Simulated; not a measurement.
# Li$_{3}$Pb: do energies and stresses tell the same story?

Computed with DFT PBE, scalar-relativistic, plane waves, PAW.

Plane waves to 420 eV, a k mesh through Γ of 12×12×12 on the computed 4-atom cell and Gaussian smearing (0.10 eV); no spin polarisation.

Relaxed cell: Fm-3m, a = 6.702 Å, b = 6.702 Å, c = 6.702 Å, α = 90.00°, β = 90.00°, γ = 90.00°, 4 atoms in the primitive cell. Whether it is the stable form of this composition wasn't checked.

Energies at zero smearing and pressures from the stress tensor, at volumes with shape and atoms relaxed:
```tsv
V (Å³/atom)	E − E(first) (meV/atom)	P (GPa)
16.554	0.00	4.17
17.119	-12.33	2.88
17.683	-20.44	1.77
18.247	-24.93	0.81
18.812	-26.30	-0.01
19.376	-24.98	-0.72
19.940	-21.32	-1.33
20.693	-13.37	-2.02
```

Task: Check P = −dE/dV between neighbouring volumes, and get the bulk modulus from the pressures alone.

Result: With 1 eV/Å³ = 160.2 GPa:
```tsv
middle V (Å³/atom)	−ΔE/ΔV (GPa)	mean P (GPa)
16.836	3.499	3.524
17.401	2.304	2.323
17.965	1.275	1.291
18.529	0.389	0.403
19.094	-0.376	-0.364
19.658	-1.037	-1.026
20.317	-1.694	-1.678
```

The two differ by 0.02 GPa at most. The mean of two end pressures misses the average over a step by about ΔV² P″/12, up to 0.02 GPa here; with that taken off 0.01 GPa remains. Around V = 18.812 Å³/atom, the two neighbours give B = −V ΔP/ΔV = 18.812 × 1.53 / 1.129 = 25.5 GPa, against B0 = 25.5 GPa from the Birch–Murnaghan fit of the energies.

Spin–orbit coupling is left out, which can shift energies with elements as heavy as these.

Wall times with 4 atoms in the input, where recorded: PBE single point (8 runs), 4.2 to 42 s each; PBE cell relaxation, 17 s. They ran on one thread of Arm Neoverse V1. Launch command: `dft run input.yaml --threads 1 --pin off --max-ram 2560MiB --backend cpu --events-out ev --progress --plain --runs-dir out`. The times give a sense of scale, and aren't a controlled comparison. The hosts were shared, and the program was a development build.
